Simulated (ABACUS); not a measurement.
The system is NbRh.

```
Rh Nb
1.0
     2.84200    0.00000    0.00000
     0.00000    2.84200    0.00000
     0.00000    0.00000    3.80900
Rh Nb
1 1
Cartesian
  1.4210 1.4210 1.9045
  0.0000 0.0000 0.0000
```

| Quantity | Value |
| --- | --- |
| Program | ABACUS 3.10.1 |
| Task | single point |
| Functional | PBE |
| Potentials or basis | PseudoDojo NC SR 0.4.1 PBE standard |
| Cutoff | 1211 eV |
| Density cutoff | 4844 eV |
| Basis | plane waves |
| k mesh | 9 × 9 × 7 |
| Occupations | fermi-dirac, width 0.05 eV |
| Spin | no spin polarisation |

On this cell: pressure 7.6 GPa; largest force under 0.003 eV/Å; band gap on the k mesh none (metal or under the smearing width).

The same run follows on a disturbed copy (atoms moved at random, drawn with an rms of 0.05 Å):

```
Rh Nb
1.0
     2.84200    0.00000    0.00000
     0.00000    2.84200    0.00000
     0.00000    0.00000    3.80900
Rh Nb
1 1
Direct
  0.49796 0.49400 0.50008
  0.99886 0.01433 0.98273
```

Q: What changes?

A: The energy (extrapolated to zero smearing) moves by +13.4 meV/atom; pressure 8.2 GPa; largest force 0.646 eV/Å; band gap on the k mesh none (metal or under the smearing width).

Forces on the atoms (eV/Å):
```
Rh   0.012  0.272 -0.586
Nb  -0.012 -0.272  0.586
```

Stress tensor (GPa, compression positive):
```
 7.10  0.00 -0.03
 0.00  6.98 -0.56
-0.03 -0.56 10.54
```

Time and hardware: of two timed runs behind this (PBE single point; inputs of 2 atoms), the shorter needed 6.9 s of wall time and the longer 29 s, on 4 MPI ranks of AMD EPYC 9R45 (Zen 5). Launch command: `OMP_NUM_THREADS=1 mpirun -np 4 abacus > log`. The hosts were shared with other jobs.
